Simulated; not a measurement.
Free-standing chains of the atoms of InTe, named by their start (strip: triangular double chain, ladder: square double chain); atoms and period are relaxed, and energies count from relaxed bulk InTe (Fm-3m, 29.17 Å³/atom, gap on the mesh 0.00 eV).

All numbers below come from DFT PBEsol, scalar-relativistic, plane waves, PAW.

Cutoff 420 eV, Gaussian smearing of 0.05 eV, energies at zero smearing, symmetry of each start kept, collinear spin where a moment is listed.

```json
{"start": "linear chain", "atoms": "2", "k mesh": "1×1×12", "excess energy (eV per host atom)": "0.844", "period (Å)": "5.454", "highest filled level or Fermi level under vacuum (eV)": "4.93", "size of the moment (μB per cell)": "0.00"}
{"start": "dimerised chain", "atoms": "2", "k mesh": "1×1×12", "excess energy (eV per host atom)": "0.844", "period (Å)": "5.455", "highest filled level or Fermi level under vacuum (eV)": "4.93", "size of the moment (μB per cell)": "0.00"}
{"start": "zigzag chain", "atoms": "2", "k mesh": "1×1×13", "excess energy (eV per host atom)": "0.866", "period (Å)": "4.417", "highest filled level or Fermi level under vacuum (eV)": "4.54", "size of the moment (μB per cell)": "0.06"}
{"start": "ladder chain", "atoms": "4", "k mesh": "1×1×12", "excess energy (eV per host atom)": "0.442", "period (Å)": "5.560", "highest filled level or Fermi level under vacuum (eV)": "-", "size of the moment (μB per cell)": "0.00"}
{"start": "strip chain", "atoms": "2", "k mesh": "1×1×22", "excess energy (eV per host atom)": "0.719", "period (Å)": "3.100", "highest filled level or Fermi level under vacuum (eV)": "4.63", "size of the moment (μB per cell)": "0.09"}
```

Zero in every row: gap on the mesh (eV).

Spin-orbit coupling is left out, which matters for the bands of heavy elements.

Each run keeps its start's symmetry and one magnetic start, so lower states can exist. Rows stand on unlike meshes and boxes, so starts that end alike can differ by a few hundredths of an eV per atom.

Cost: 5 runs of about 12 core-minutes in all, on AMD EPYC 7R43 (Zen 3) (shared hosts).